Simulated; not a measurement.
# LuSb: single point with PBE

LuSb:

```xyz
2
Lattice="0.0000 3.0393 3.0393 3.0393 0.0000 3.0393 3.0393 3.0393 0.0000" Properties=species:S:1:pos:R:3 pbc="T T T"
Lu    0.0000    0.0000    0.0000
Sb    3.0393    3.0393    3.0393
```

The cell is a database's computed one.

```json
{
  "Program": "unnamed code",
  "Task": "single point",
  "Functional": "PBE",
  "Potentials or basis": "built-in PAW",
  "Cutoff": "420 eV (not typed: the program's choice for these potentials)",
  "k mesh": "8 × 8 × 8",
  "Occupations": "gaussian, width 0.025 eV",
  "Spin": "no spin polarisation"
}
```

```json
{
  "Pressure": "0.5 GPa",
  "Band gap on the k mesh": "none (metal or under the smearing width)"
}
```

Levels at points of the mesh, in eV from the Fermi level:
```
             k point  band 17  band 18  band 19  band 20  band 21  band 22  band 23  band 24
  (0.00, 0.00, 0.00)    -5.30     0.85     0.85     0.85     1.25     1.25     1.25     1.96
 (0.00, 0.00, -0.50)    -5.28    -4.85    -1.81    -1.81     3.17     3.29     3.29     3.40
(0.00, -0.50, -0.50)    -5.31    -3.30    -0.88    -0.88    -0.44     1.66     2.90     4.07
```

Run time: 0.88 s on 2 threads of Intel(R) Xeon(R) 6975P-C (Granite Rapids) (shared host), peak memory 0.42 GiB.

Spin-orbit coupling is left out, which matters for the levels of Lu, Sb.
